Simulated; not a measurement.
Crystal: LaBi.

```
Bi La
1.0
     0.00000    3.28250    3.28250
     3.28250    0.00000    3.28250
     3.28250    3.28250    0.00000
Bi La
1 1
Cartesian
  3.2825 3.2825 3.2825
  0.0000 0.0000 0.0000
```

| Property | Result |
| --- | --- |
| Program | unnamed code |
| Task | single point |
| Functional | PBE |
| Potentials or basis | all-electron LAPW, scalar-relativistic |
| Cutoff | 164 eV (chosen from the basis error) |
| Basis error allowed | 0.001 eV/atom |
| k mesh | 7 × 7 × 7 |
| Occupations | fermi-dirac, width 0.05 eV |
| Spin | no spin polarisation |

On this cell: pressure 2.3 GPa; largest force zero by symmetry; band gap on the k mesh none (metal or under the smearing width).

The same run follows on a disturbed copy (atoms moved at random, drawn with an rms of 0.05 Å):

```
CELL_PARAMETERS angstrom
0.00000 3.28250 3.28250
3.28250 0.00000 3.28250
3.28250 3.28250 0.00000
ATOMIC_POSITIONS crystal
Bi 0.49889 0.50429 0.47863
La 0.00438 0.00428 0.99654
```

Q: What changes?

A: The energy (extrapolated to zero smearing) moves by +9.0 meV/atom; pressure 2.4 GPa; largest force 0.369 eV/Å; band gap on the k mesh none (metal or under the smearing width).

Forces in eV/Å, atoms in the order of the input:
```
Bi   0.220  0.289  0.067
La  -0.220 -0.289 -0.067
```

Stress tensor (GPa, compression positive):
```
 2.44 -0.12 -0.03
-0.12  2.59 -0.04
-0.03 -0.04  2.26
```

Caveats: spin-orbit coupling is left out, which moves the levels of the heavy elements.

Cost: of two timed runs behind this (PBE single point; inputs of 2 atoms), the shorter took 2.5 s of wall time and the longer 31 s, on 2 threads of Intel Xeon 6975P-C (Granite Rapids). Launch command: `dft run input.yaml --threads 2 --pin off --max-ram 6144MiB --backend cpu --events-out ev --progress --plain --runs-dir out`. The hosts were shared, and the program was a development build.
